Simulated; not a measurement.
**GaN: the effect of functional**

Crystal: GaN.

```xyz
4
Lattice="3.1587 0.0000 0.0000 -1.5793 2.7355 0.0000 0.0000 0.0000 5.1313" Properties=species:S:1:pos:R:3 pbc="T T T"
Ga    1.5793    0.9118    2.5657
Ga    0.0000    1.8237    0.0000
N     1.5793    0.9118    4.4899
N     0.0000    1.8237    1.9242
```

The cell isn't the ideal one: volume scaled by 0.98.

Alike in all runs:

| Property | Result |
| --- | --- |
| Program | unnamed code |
| Task | single point |
| Potentials or basis | all-electron LAPW, scalar-relativistic |
| Cutoff | 401 eV (chosen from the basis error) |
| Basis error allowed | 0.002 eV/atom |
| k mesh | 10 × 10 × 5 |
| Occupations | fermi-dirac, width 0.05 eV |
| Spin | no spin polarisation |

| functional | gap on the mesh (eV) | pressure (GPa) | largest force (eV/Å) |
| --- | --- | --- | --- |
| LDA | ? | ? | ? |
| PBEsol | 2.06 | 5.1 | 0.14 |
| r2SCAN | 2.54 | 5.4 | 0.15 |

Question: What does the run with functional LDA give?

Answer: gap on the mesh 2.12 eV; pressure -0.4 GPa; largest force 0.13 eV/Å.

Wall time of the runs with 4 atoms in the input: LDA single point, 22 s; PBEsol single point, 23 s; r2SCAN single point, 28 s. They ran on 2 threads of Arm Neoverse V2. This isn't a like-for-like benchmark. The hosts were shared, so the times are rough. The program was a development build.
